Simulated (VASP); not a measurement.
# In2Se3 (P-1) in VASP: settings compared, part 2 of 2

VASP 6.6.1.

**4. Electron localisation function, PBEsol**

INCAR

```
  PREC = Accurate
  ENCUT = 520
  EDIFF = 1E-7
  ISMEAR = 0
  SIGMA = 0.02
  LREAL = F
  LASPH = T
  NELM = 80
  ALGO = Fast
  ISIF = 2
  LWAVE = F
  LCHARG = T
  GGA = PS
  LELF = T
```

KPOINTS

```
Automatic mesh
0
Gamma
  8 8 3
```

POSCAR

```
In2Se3
1.0
    3.9754087609      0.0000000000      0.0000000000
    1.9860987340      3.4440312671      0.0000000000
    0.0164400351      0.0283337680      9.8640783640
In Se
2 3
Direct
    0.6668480600      0.6658312300      0.1896293000
    0.3331519400      0.3341687700      0.8103707000
    0.6665612000      0.6688156900      0.6763452800
    0.3334388000      0.3311843100      0.3236547200
    0.0000000000      0.0000000000      0.0000000000
```

Potentials or basis: VASP PAW PBE potentials, release 64 (In_d, Se).

The run is started by

```console
> cat potpaw_PBE.64/In_d/POTCAR potpaw_PBE.64/Se/POTCAR > POTCAR
> mpirun -np 1 vasp_std > vasp.out
```

OUTCAR:

```text
PREC = Accurate
   ENCUT = 520
   EDIFF = 1E-7
   ISMEAR = 0
   LREAL = F
   LASPH = T
   NELM = 80
   ISIF = 2
   GGA = PS

 ion  position               nearest neighbor table
   1  0.667  0.666  0.190-   4 2.65   4 2.65   4 2.65   5 2.96   5 2.96   5 2.96
   2  0.333  0.334  0.810-   3 2.65   3 2.65   3 2.65   5 2.96   5 2.96   5 2.96
   3  0.667  0.669  0.676-   2 2.65   2 2.65   2 2.65
   4  0.333  0.331  0.324-   1 2.65   1 2.65   1 2.65
   5  0.000  0.000  0.000-   1 2.96   2 2.96   1 2.96   2 2.96   2 2.96   1 2.96

  LATTYP: Found a triclinic cell.
 ALAT       =     6.8848328215
 B/A-ratio  =     0.5774154382
 C/A-ratio  =     1.7498277716
 COS(alpha) =     0.0010980696
 COS(beta)  =     0.2881378572
 COS(gamma) =     0.8658899423

  Lattice vectors:

 A1 = (  -5.9615074949,  -3.4440312671,   0.0000000000)
 A2 = (  -3.9754087609,   0.0000000000,   0.0000000000)
 A3 = (  -0.0132287422,  -6.9163963022,  -9.8640783640)

Analysis of symmetry for initial positions (statically):
=====================================================================
 Subroutine PRICEL returns:
 Original cell was already a primitive cell.

 Routine SETGRP: Setting up the symmetry group for a
 triclinic supercell.

 Subroutine GETGRP returns: Found  2 space group operations
 (whereof  2 operations were pure point group operations)
 out of a pool of  2 trial point group operations.

The static configuration has the point symmetry S_2 .

Analysis of symmetry for dynamics (positions and initial velocities):
=====================================================================
 Subroutine PRICEL returns:
 Original cell was already a primitive cell.

 Routine SETGRP: Setting up the symmetry group for a
 triclinic supercell.

 Subroutine GETGRP returns: Found  2 space group operations
 (whereof  2 operations were pure point group operations)
 out of a pool of  2 trial point group operations.

The dynamic configuration has the point symmetry S_2 .

[... 126 lines left out ...]
  Fermi-wavevector in a.u.,A,eV,Ry     =   1.126481  2.128741 17.265246  1.268960
  Thomas-Fermi vector in A             =   2.263163
   LORBIT       =      0    0 simple, 1 ext, 2 COOP (PROOUT), +10 PAW based schemes
   GGA     = PS    functional components
   LHFCALC =     F    Hartree Fock is set to
   AEXX    =    0.0000 exact exchange contribution
   IVDW    =     0    specifies the selected vdW correction
   LEPSILON=     F    determine dielectric tensor
   LRPA    =     F    only Hartree local field effects (RPA)
 non-spin polarized calculation
 RMM-DIIS sequential band-by-band and
 Gauss-broadening in eV      SIGMA  =   0.02
  energy-cutoff  :      520.00
  volume of cell :      135.05
 maximum number of plane-waves:      3683
 NGX is ok and might be reduce to    30
   NGX = 15   NGY = 15   NGZ = 37

 number of electron      43.9999992 magnetization

 Free energy of the ion-electron system (eV)
  ---------------------------------------------------
  ext. energy  EPLUGINS =         0.00000000
  ---------------------------------------------------
  free energy    TOTEN  =       -19.87205084 eV

  energy without entropy =      -19.87205084  energy(sigma->0) =      -19.87205084

 E-fermi :   3.4599     XC(G=0):  -9.3663

 val. band max:        3.3832937364   @ k =   0.2500   0.1250   0.0000
 cond. band min:       3.5351362325   @ k =   0.0000   0.5000   0.0000
 fundamental gap:      0.1518424961
 Fermi energy:         3.4598867968

 k-point     1 :       0.0000    0.0000    0.0000
  band No.  band energies     occupation
      1     -10.5197      2.00000
      2     -10.5196      2.00000
      3     -10.5079      2.00000
      4     -10.5076      2.00000
      5     -10.5035      2.00000
      6     -10.5030      2.00000
[... 685 lines left out ...]
     25       8.0097      0.00000
     26       8.3830      0.00000

 [... further k-points ...]

------------------------ aborting loop because EDIFF is reached ----------------------------------------

  FORCE on cell =-STRESS in cart. coord.  units (eV):
  Direction    XX          YY          ZZ          XY          YZ          ZX
  --------------------------------------------------------------------------------------
  -------------------------------------------------------------------------------------
  Total       -0.8373309     -0.8375546     -0.6211210      0.0047352     -0.0052801     -0.0033217
  in kB       -9.9335002     -9.9361544     -7.3685393      0.0561754     -0.0626398     -0.0394063
  external PRESSURE =      -9.0793980 kB  Pullay stress =       0.0000000 kB

 VOLUME and BASIS-vectors are now :
 -----------------------------------------------------------------------------
  energy-cutoff  :      520.00
  volume of cell :      135.05
      direct lattice vectors                 reciprocal lattice vectors
     3.975408761  0.000000000  0.000000000     0.251546460 -0.145061431 -0.000002564
     1.986098734  3.444031267  0.000000000     0.000000000  0.290357410 -0.000834028
     0.016440035  0.028333768  9.864078364     0.000000000  0.000000000  0.101377946

 POSITION                                       TOTAL-FORCE (eV/Angst)
 -----------------------------------------------------------------------------------
      3.97652      2.29852      1.87052        -0.002699     -0.003450     -0.118839
      2.00143      1.17385      7.99356         0.002699      0.003450      0.118839
      3.98931      2.32259      6.67152        -0.001213     -0.001533     -0.012053
      1.98864      1.14978      3.19256         0.001213      0.001533      0.012053
      0.00000      0.00000      0.00000        -0.000000     -0.000000      0.000000
 -----------------------------------------------------------------------------------
    total drift:                                0.000000      0.000000     -0.000000

  FREE ENERGIE OF THE ION-ELECTRON SYSTEM (eV)
  ---------------------------------------------------
  free  energy   TOTEN  =       -19.8720508373 eV

  energy  without entropy=      -19.8720508371  energy(sigma->0) =      -19.87205084
```

Wall time 4.1 min (1 thread of Intel Xeon 6975P-C (Granite Rapids), shared host); peak memory 0.47 GiB.

What came out:

```yaml
Free_energy: -19.8721 eV
Pressure: -0.9 GPa
Largest_force: 0.119 eV/Å
Band_gap_on_the_k_mesh: 0.15 eV, indirect (least direct gap 0.51 eV)
```

Forces on the atoms (eV/Å):
```
In  -0.003 -0.003 -0.119
In   0.003  0.003  0.119
Se  -0.001 -0.002 -0.012
Se   0.001  0.002  0.012
Se   0.000  0.000  0.000
```

Stress tensor (GPa, compression positive):
```
-0.99  0.01  0.00
 0.01 -0.99 -0.01
 0.00 -0.01 -0.74
```

Caveat: the PAW data sets were made with another functional, which shifts forces and pressure a little; spin-orbit coupling is left out, which moves the levels of the heavy elements; an odd mesh through Γ misses points on the zone boundary, where band edges often lie.

**5. Overview**

```csv
task,level,potentials or basis,cell,k mesh,cutoff (eV),smearing,gap on the mesh (eV),pressure (GPa),largest force (eV/Å)
relaxation of cell and atoms,LDA,"VASP PAW LDA potentials, release 64 (In_d, Se)",relaxed,6 × 6 × 3,600,fermi-dirac 0.05 eV,none,0.0,-
atomic charges,PBEsol,"VASP PAW PBE potentials, release 64 (In_d, Se)",as given,8 × 8 × 3,520,gaussian 0.02 eV,0.15,-0.9,0.12
electron localisation function,PBEsol,"VASP PAW PBE potentials, release 64 (In_d, Se)",as given,8 × 8 × 3,520,gaussian 0.02 eV,0.15,-0.9,0.12
```

Alike in all rows: no spin polarisation.

Caveats: the PAW data sets were made with another functional, which shifts forces and pressure a little (some runs); spin-orbit coupling is left out, which moves the levels of the heavy elements (some runs); an odd mesh through Γ misses points on the zone boundary, where band edges often lie (some runs).

Absolute energies hang on the potentials; compare differences alone.
